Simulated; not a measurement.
**TiOs: the effect of functional**

Crystal: TiOs.

```
CELL_PARAMETERS angstrom
3.08000 0.00000 0.00000
0.00000 3.08000 0.00000
0.00000 0.00000 3.08000
ATOMIC_POSITIONS crystal
Os 0.00000 0.00000 0.00000
Ti 0.50000 0.50000 0.50000
```

Alike in all runs:

```yaml
Program: an electronic-structure code
Task: projected density of states
Potentials_or_basis: built-in PAW
k_mesh: 5 × 5 × 5
Occupations: fermi-dirac, width 0.05 eV
Spin: no spin polarisation
```

| functional | cutoff | pressure (GPa) |
| --- | --- | --- |
| LDA | 420 eV (not typed: the program's choice for these potentials) | -9.8 |
| PBEsol | 420 eV (not typed: the program's choice for these potentials) | -4.2 |
| r2SCAN | 500 eV (not typed: the program's choice for these potentials) | ? |
| HSE06 | 420 eV (not typed: the program's choice for these potentials) | -1.6 |
| PBE0 | 420 eV (not typed: the program's choice for these potentials) | -1.4 |
| r2SCAN0 | 500 eV (not typed: the program's choice for these potentials) | -3.1 |

**Question.** What does the run with functional r2SCAN give?

**Answer.** Pressure 0.6 GPa.

Caveats: some runs use coarse meshes; the PAW data sets come from PBE, with cores solved anew for the run's functional, which leaves a small shift of forces and pressure; the density of states is complete only up to the lowest level of the last band computed; odd divisions of the mesh miss points on the zone boundary, where band edges often lie, so the gap on the mesh can be too wide (some runs); spin-orbit coupling is left out, which moves the levels of the heavy elements (some runs); the thresholds are loose for stress (some runs).

Cost: 6 timed runs behind this (inputs of 2 atoms) needed 0.9 to 17 s of wall time each (median 7.3 s), on 2 threads of Arm Neoverse V1. Launch command: `dft run input.yaml --threads 2 --pin off --max-ram 5632MiB --backend cpu --events-out ev --progress --plain --runs-dir out`. The hosts were shared with other jobs. The program was a development build.
